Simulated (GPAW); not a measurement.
# CdS (Fm-3m) in GPAW: settings compared, part 2 of 2

GPAW 26.7.0.

### Step 4. Equation of state, LDA

run.py reads:

```python
from ase import Atoms
from ase.eos import EquationOfState
from ase.io import Trajectory
from ase.units import GPa
from gpaw import GPAW, PW

atoms = Atoms(['Cd', 'S'],
              cell=[[0.0, 2.753244, 2.753244],
                    [2.753244, 0.0, 2.753244],
                    [2.753244, 2.753244, 0.0]],
              scaled_positions=[[0.0, 0.0, 0.0],
                                [0.5, 0.5, 0.5]],
              pbc=True)

traj = Trajectory('eos.traj', 'w')
volumes, energies = [], []
for x in [0.94, 0.96, 0.98, 1.0, 1.02, 1.04, 1.06]:
    a = atoms.copy()
    a.set_cell(atoms.cell * x**(1 / 3), scale_atoms=True)
    calc = GPAW(mode=PW(600),
                xc='LDA',
                kpts={'size': (8, 8, 8), 'gamma': True},
                occupations={'name': 'fermi-dirac', 'width': 0.05},
                nbands=18,
                convergence={'density': 1e-05, 'energy': 1e-05},
                maxiter=150,
                txt=f'eos-{x:.2f}.txt')
    a.calc = calc
    energies.append(a.get_potential_energy(force_consistent=True))
    volumes.append(a.get_volume())
    p = -a.get_stress()[:3].mean() / GPa
    calc.write(f'eos-{x:.2f}.gpw')
    traj.write(a)
    print(f'{x:.2f} {volumes[-1]:10.4f} A^3 {energies[-1]:14.6f} eV {p:9.3f} GPa', flush=True)

v0, e0, B = EquationOfState(volumes, energies, eos='birchmurnaghan').fit()
print(f'V0 = {v0:.4f} A^3, E0 = {e0:.6f} eV, B0 = {B / GPa:.2f} GPa')
```

Potentials or basis: the program's PAW data sets (release 1.2.1) made for this functional, pw.

The run is started by

```
OMP_NUM_THREADS=1 python run.py
```

Log:

```text
__  _  _
 | _ |_)|_||  |
 |__||  | ||/\| - 26.7.0

Input parameters:
  mode=PW(ecut=600.0),
  convergence={'density': 1e-05, 'energy': 1e-05},
  kpts=MonkhorstPack(size=(8, 8, 8), gamma=True),
  maxiter=150,
  nbands=18,
  occupations=Occupations(name='fermi-dirac', width=0.05),
  xc=XC(name='LDA')

Diagonalizing LCAO Hamiltonian
Converting LCAO to pw mode

               S

       Cd

Atoms  # Å, Bohr magnetons
|   | symbol |        x |        y |        z |    initial magnetic moments |
|---|--------|----------|----------|----------|-----------------------------|
| 0 |     Cd | 0.000000 | 0.000000 | 0.000000 | ( 0.0000,  0.0000,  0.0000) |
| 1 |      S | 2.697040 | 2.697040 | 2.697040 | ( 0.0000,  0.0000,  0.0000) |

Unit cell  # Å
| periodic |        x |        y |        z |  lengths |    angles |
|----------|----------|----------|----------|----------|-----------|
|      yes | 0.000000 | 2.697040 | 2.697040 | 3.814190 | 60.000000 |
|      yes | 2.697040 | 0.000000 | 2.697040 | 3.814190 | 60.000000 |
|      yes | 2.697040 | 2.697040 | 0.000000 | 3.814190 | 60.000000 |

Number of symmetries: 48
Symmetry operations  # r_c * U_cc + t_c -> r_c
|    | kind |            matrix            |
|----|------|------------------------------|
|  0 |  σ   |  1, 0, 0,  1, 0,-1,  1,-1, 0 |
|  1 |  C2  |  1, 0, 0,  1,-1, 0,  1, 0,-1 |
|  2 |  E   |  1, 0, 0,  0, 1, 0,  0, 0, 1 |
|  3 |  σ   |  1, 0, 0,  0, 0, 1,  0, 1, 0 |
|  4 |  C4  |  1, 0,-1,  1, 0, 0,  1,-1, 0 |
|  5 |  S6  |  1, 0,-1,  1,-1, 0,  1, 0, 0 |
|  6 |  σ   |  1, 0,-1,  0, 1,-1,  0, 0,-1 |
[... 147 lines left out ...]
  Pratt-step length: 0.05
  Maximum mixing coefficient: 0.75
  Old densities: 10
  SVD Regularization: 0.005
  Good broyden scale: 1.0
  Trust region scale: 1.0
  Backstep threshold: 4.0
  History deletion threshold: 6.0
  Fourier metric: weight=20.0, sigma=0.015

occupation numbers:
  Fermi-Dirac:
    width: 0.0500  # eV

poisson solver:
  ecut: 4800.0  # eV

xc functional:
  name: None

convergence criteria:
- Maximum integral of absolute [dens]ity change: 1e-05 electrons / valence electron
- Maximum [total energy] change in last 3 cyles: 1e-05 eV / valence electron
- Maximum integral of absolute [eigenst]ate change: 4e-08 eV^2 / valence electron
maximum number of iterations: 150

SCF iterations
|iter     | |      energy | eigst |  dens |
|---------|-|-------------|-------|-------|
|iter:   1| |   -7.977509 | -0.42 |       |
|iter:   2| |   -7.867628 | -2.24 | -1.15 |
|iter:   3| |   -7.474464 | -1.56 | -1.19 |
|iter:   4| |   -7.468127 | -3.77 | -1.77 |
|iter:   5| |   -7.466870 | -4.04 | -2.23 |
|iter:   6| |   -7.466872 | -5.85 | -3.04 |
|iter:   7| |   -7.466873c| -7.05 | -3.67 |
|iter:   8| |   -7.466873c| -8.13c| -4.90 |
|iter:   9| |   -7.466873c| -8.68c| -5.68c|

Converged in 9 steps
Energy contributions relative to reference atoms: (reference = -162860.550595)

Energy contributions:
  Kinetic:          15.507864
  Coulomb:         -13.303684
  Zero:              0.105376
  External:          0.000000
  Xc:               -9.775273
  Entropy:          -0.002313
  Spinorbit:         0.000000
  ----------------------------
  Free energy:      -7.468029
  Extrapolated:     -7.466873

dipole moment: (-17.785904, -17.785904, -17.785904)  # |e|*Ang

Fermi level: 6.086
Eigenvalues  # (at kpt = [0.000, 0.000, 0.000])
| band index |      eig [eV] | occ [0-2] |
|------------|---------------|-----------|
|          0 |        -7.163 |     2.000 |
|          1 |        -1.728 |     2.000 |
|          2 |        -1.728 |     2.000 |
|          3 |        -1.722 |     2.000 |
|          4 |        -1.722 |     2.000 |
|          5 |        -1.722 |     2.000 |
[... 10 lines left out ...]
|         16 |        17.347 |     0.000 |
|         17 |        18.145 |     0.000 |

No gap
No difference between direct/indirect transitions

Stress tensor  # eV/Ang^3
|        x |        y |        z |
|----------|----------|----------|
| 0.017723 | 0.000000 | 0.000000 |
| 0.000000 | 0.017723 | 0.000000 |
| 0.000000 | 0.000000 | 0.017723 |

# Writing to eos-0.94.gpw (mode='')
```

stdout:

```text
0.94    39.2367 A^3      -7.468029 eV    -2.840 GPa
0.96    40.0715 A^3      -7.449325 eV    -4.429 GPa
0.98    40.9063 A^3      -7.422797 eV    -5.830 GPa
1.00    41.7411 A^3      -7.389451 eV    -7.062 GPa
1.02    42.5759 A^3      -7.350061 eV    -8.144 GPa
1.04    43.4108 A^3      -7.305365 eV    -9.094 GPa
1.06    44.2456 A^3      -7.256079 eV    -9.924 GPa
<dir> UserWarning: The minimum volume of your fit is not in your volumes.  You may not have a minimum in your dataset!
  warnings.warn(
V0 = 37.9995 A^3, E0 = -7.479086 eV, B0 = 93.62 GPa
```

eos-0.96.txt:

```text
SCF iterations
|iter     | |      energy | eigst |  dens |
|---------|-|-------------|-------|-------|
|iter:   1| |   -7.963129 | -0.45 |       |
|iter:   2| |   -7.851418 | -2.27 | -1.15 |
|iter:   3| |   -7.455762 | -1.56 | -1.19 |
|iter:   4| |   -7.449418 | -3.77 | -1.77 |
|iter:   5| |   -7.448154 | -4.05 | -2.23 |
|iter:   6| |   -7.448158 | -5.86 | -3.06 |
|iter:   7| |   -7.448159c| -7.03 | -3.65 |
|iter:   8| |   -7.448159c| -8.13c| -4.90 |
|iter:   9| |   -7.448159c| -8.72c| -5.69c|

Converged in 9 steps
Energy contributions relative to reference atoms: (reference = -162860.550595)

Energy contributions:
  Kinetic:          13.957844
  Coulomb:         -12.102269
  Zero:              0.109684
  External:          0.000000
  Xc:               -9.412253
  Entropy:          -0.002331
  Spinorbit:         0.000000
  ----------------------------
  Free energy:      -7.449325
  Extrapolated:     -7.448159

dipole moment: (-17.906298, -17.906298, -17.906298)  # |e|*Ang

Fermi level: 5.809
Eigenvalues  # (at kpt = [0.000, 0.000, 0.000])
| band index |      eig [eV] | occ [0-2] |
|------------|---------------|-----------|
|          0 |        -7.285 |     2.000 |
|          1 |        -1.951 |     2.000 |
|          2 |        -1.951 |     2.000 |
|          3 |        -1.945 |     2.000 |
|          4 |        -1.945 |     2.000 |
|          5 |        -1.945 |     2.000 |
[... 10 lines left out ...]
|         16 |        16.930 |     0.000 |
|         17 |        17.807 |     0.000 |

No gap
No difference between direct/indirect transitions

Stress tensor  # eV/Ang^3
|         x |         y |         z |
|-----------|-----------|-----------|
|  0.027644 | -0.000000 | -0.000000 |
| -0.000000 |  0.027644 | -0.000000 |
| -0.000000 | -0.000000 |  0.027644 |

# Writing to eos-0.96.gpw (mode='')
```

Wall time 86 s (1 thread of Arm Neoverse V2, shared host); peak memory 0.23 GiB.

Results:

```yaml
Equilibrium_volume: "19.00 Å³/atom (rough: see the caveat)"
Bulk_modulus: 94 GPa (rough)
```

Energy against volume, from the lowest point:
```csv
volume (Å³/atom),energy (meV/atom)
19.618,0.00
20.036,9.35
20.453,22.62
20.871,39.29
21.288,58.98
21.705,81.33
22.123,105.98
```

Caveat: the minimum lies near or beyond the end of the volumes run.
